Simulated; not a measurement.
## HfB: what symmetry allows forces and stress to be

```yaml
crystal:
  lattice:
    - [-0.00460, 2.41224, 2.39360]
    - [2.36366, 0.00000, 2.38900]
    - [2.36826, 2.41224, -0.00460]
  atoms:
    - { symbol: Hf, position: [0.45494, 0.49117, 0.54506] }
    - { symbol: B, position: [0.04506, 0.00883, 0.95494] }
```

Theory: DFT PBEsol, scalar-relativistic, plane waves, PAW.

Plane waves to 420 eV, a k mesh through Γ of 14×14×14 on the computed 2-atom cell and Gaussian smearing (0.10 eV); no spin polarisation.

This distorted cell has space group Cm, with 2 operations.

Question: Without a calculation: in which directions can each atom feel a force?

Answer: A force must be left unchanged by every operation that keeps its atom in place, so it lies in the space that those operations leave fixed. Atoms that the group maps onto each other feel forces of one size.
```json
{"atom": "Hf1", "site symmetry": "m", "operations at the site": "2", "equivalent to atom": "1", "allowed force (Cartesian)": "in the plane normal to (0.00, 1.00, 0.00)"}
{"atom": "B2", "site symmetry": "m", "operations at the site": "2", "equivalent to atom": "2", "allowed force (Cartesian)": "in the plane normal to (0.00, 1.00, 0.00)"}
```

That leaves 4 independent force components of 6, tied by 2 conditions that the forces sum to zero, so 2 remain. A relaxation in this cell that keeps the symmetry moves the atoms in these directions alone.

Question: And the stress tensor?

Answer: It must be invariant under the point group, which leaves 4 independent components: yz, xy vanish.

Question: Do the computed values obey this?

Answer: Yes. Forces (eV/Å):
```
Hf1 -1.655  0.000  2.625
B2   1.655  0.000 -2.625
```

Stress (GPa, compression positive, xx yy zz yz xz xy): 9.38 -3.99 13.92 0.00 4.84 0.00. The program imposes the same operations on density, forces and stress, so this confirms the analysis and is no independent test of the calculation.

Spin–orbit coupling is left out, which can shift energies with elements as heavy as these.

Timing: the PBEsol single point behind this (2 atoms in its input) took 92 s of wall time on one thread (processor not recorded). Command: `dft run input.yaml --threads 1 --pin off --max-ram 1331MiB --backend cpu --events-out ev --progress --plain --runs-dir out`. The program was a development build.
